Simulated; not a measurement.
Take a crystal in which Rb has been replaced by K on all its sites, with the cell rescaled by a rough guess (in some cases also distorted within its space group) and nothing relaxed:

```xyz
3
Lattice="0.0000 3.9943 3.9943 3.9943 0.0000 3.9943 3.9943 3.9943 0.0000" Properties=species:S:1:pos:R:3 pbc="T T T"
K     1.9971    1.9971    1.9971
K     5.9914    5.9914    5.9914
Te    0.0000    0.0000    0.0000
```

All numbers below come from an electronic-structure code, DFT PBEsol, scalar-relativistic, plane waves, PAW.

Cutoff 420 eV; k points 6×6×6 on the computed 3-atom cell (Γ-centred); Gaussian smearing, width 0.02 eV; no spin polarisation.

Question: Will this cell want to expand or contract, and how hard?

Answer: The pressure is 0.6 GPa (positive in compression), so the cell would expand.

Question: Is it a metal on this mesh?

Answer: No: the gap is 2.25 eV, the least direct gap 2.33 eV.

Question: What is its energy against the elements in their standard states?

Answer: -0.999 eV/atom at this unrelaxed geometry, with the elements in the same functional.

Spin-orbit coupling is left out, which matters for the bands of heavy elements.

Time and hardware: 3 timed runs behind this needed 1.3 to 4 s of wall time each, on 1 to 4 threads (processor not recorded). For example: PBEsol single point, 1.3 s on one thread. The program was a development build.
